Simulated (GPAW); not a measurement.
Input of a GPAW 26.7.0 run:

Contents of run.py:

```python
import numpy as np
from ase.dft.bandgap import bandgap
from ase.io import read, write
from gpaw import GPAW, PW
from gpaw.xc import parametrizedxc

class ScaledMGGA(parametrizedxc.ParametrizedKernel):
    """Weighted sum of Libxc meta-GGA parts, named like '0.75_MGGA_X_..+1.0_MGGA_C_..'."""
    def __init__(self, name):
        super().__init__(name)
        self.type = 'MGGA'

    def calculate(self, e_g, n_sg, dedn_sg, sigma_xg, dedsigma_xg, tau_sg, dedtau_sg):
        e_g[:] = dedsigma_xg[:] = dedtau_sg[:] = 0.0
        for kernel, c in zip(self.kernels, self.coefs):
            e, v, s, t = [np.zeros_like(x) for x in [e_g, dedn_sg, dedsigma_xg, dedtau_sg]]
            kernel.calculate(e, n_sg, v, sigma_xg, s, tau_sg, t)
            e_g += c * e
            dedn_sg += c * v
            dedsigma_xg += c * s
            dedtau_sg += c * t

parametrizedxc.ParametrizedKernel = ScaledMGGA

atoms = read('YSb.xyz')

calc = GPAW(mode=PW(500),
            xc={'name': '0.750_MGGA_X_SCAN+1.0_MGGA_C_SCAN', 'fraction': 0.25, 'omega': 0.0, 'backend': 'pw'},
            kpts={'size': (3, 3, 3), 'gamma': True},
            occupations={'name': 'fermi-dirac', 'width': 0.05},
            nbands=24,
            convergence={'density': 0.0001},
            maxiter=40,
            txt='gpaw.txt')
atoms.calc = calc
energy = atoms.get_potential_energy()
calc.write('gs.gpw')
write('result.traj', atoms)
print(f'Energy: {energy:.6f} eV')
print('Fermi level:', round(calc.get_fermi_level(), 4), 'eV')
print(f'Gap: {bandgap(calc)[0]:.4f} eV, direct: {bandgap(calc, direct=True)[0]:.4f} eV')
```

The input YSb.xyz:

```xyz
2
Lattice="0.0000000000 3.0950000000 3.0950000000 3.0950000000 0.0000000000 3.0950000000 3.0950000000 3.0950000000 0.0000000000" Properties=species:S:1:pos:R:3 pbc="T T T"
Sb     0.0000000000      0.0000000000      0.0000000000
Y      3.0950000000      3.0950000000      3.0950000000
```

Potentials or basis: GPAW PAW data sets (gpaw-data 1.2.1), pw.

The run is started by

```bash
$ OMP_NUM_THREADS=1 python run.py
```

Problem. Predict the band gap on the k mesh.

Solution. 0.32 eV, indirect (least direct gap 1.74 eV).

Caveat: the k mesh is coarse (spacing up to 0.59 Å⁻¹), so the values aren't converged, least of all with exact exchange; exact exchange converges slowly with the k mesh, and this mesh is small; the scaled meta-GGA exchange is a class typed in the script; spin-orbit coupling is left out, which moves the levels of the heavy elements; an odd mesh through Γ misses points on the zone boundary, where band edges often lie.

Cost: the GPAW run behind this (2 atoms in its input) took 26 min of wall time on one thread of Intel Xeon Platinum 8223CL (Skylake/Cascade Lake). The host was shared with other jobs.
